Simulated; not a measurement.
TiRh:

```
Rh Ti
1.0
     3.11520    0.00000    0.00000
     0.00000    3.11520    0.00000
     0.00000    0.00000    3.11520
Rh Ti
1 1
Cartesian
  0.0000 0.0000 0.0000
  1.5576 1.5576 1.5576
```

The cell comes from a database or a generator and needn't be the stable form of this composition.

- Program: an electronic-structure code
- Task: single point
- Functional: PBEsol
- Potentials or basis: built-in PAW
- Cutoff: 420 eV (not typed: the program's choice for these potentials)
- k mesh: 9 × 9 × 9
- Occupations: fermi-dirac, width 0.05 eV
- Spin: no spin polarisation

On this cell: pressure -8.0 GPa; largest force zero by symmetry; band gap on the k mesh none (metal or under the smearing width).

The same run follows on a disturbed copy (atoms moved at random, drawn with an rms of 0.05 Å):

```
Rh Ti
1.0
     3.11520    0.00000    0.00000
     0.00000    3.11520    0.00000
     0.00000    0.00000    3.11520
Rh Ti
1 1
Direct
  0.99062 0.00905 0.01545
  0.50750 0.49738 0.48607
```

Problem. What does the disturbed cell give?

Solution. The energy (extrapolated to zero smearing) moves by +11.0 meV/atom; pressure -7.3 GPa; largest force 0.398 eV/Å; band gap on the k mesh none (metal or under the smearing width).

Forces on the atoms (eV/Å):
```
Rh   0.188 -0.130 -0.325
Ti  -0.188  0.130  0.325
```

Stress tensor (GPa, compression positive):
```
-7.20 -0.06 -0.14
-0.06 -7.09  0.10
-0.14  0.10 -7.69
```

Caveats: the PAW data sets come from PBE, with cores solved anew for the run's functional, which leaves a small shift of forces and pressure.

Cost: of two timed runs behind this (PBEsol single point; inputs of 2 atoms), the shorter took 1 s of wall time and the longer 9.9 s, on one thread of Intel Xeon at 2.3 GHz. Launch command: `dft run input.yaml --threads 1 --pin off --max-ram 3584MiB --backend cpu --events-out ev --progress --plain --runs-dir out`. The hosts were shared, so the times are rough. The program was a development build.
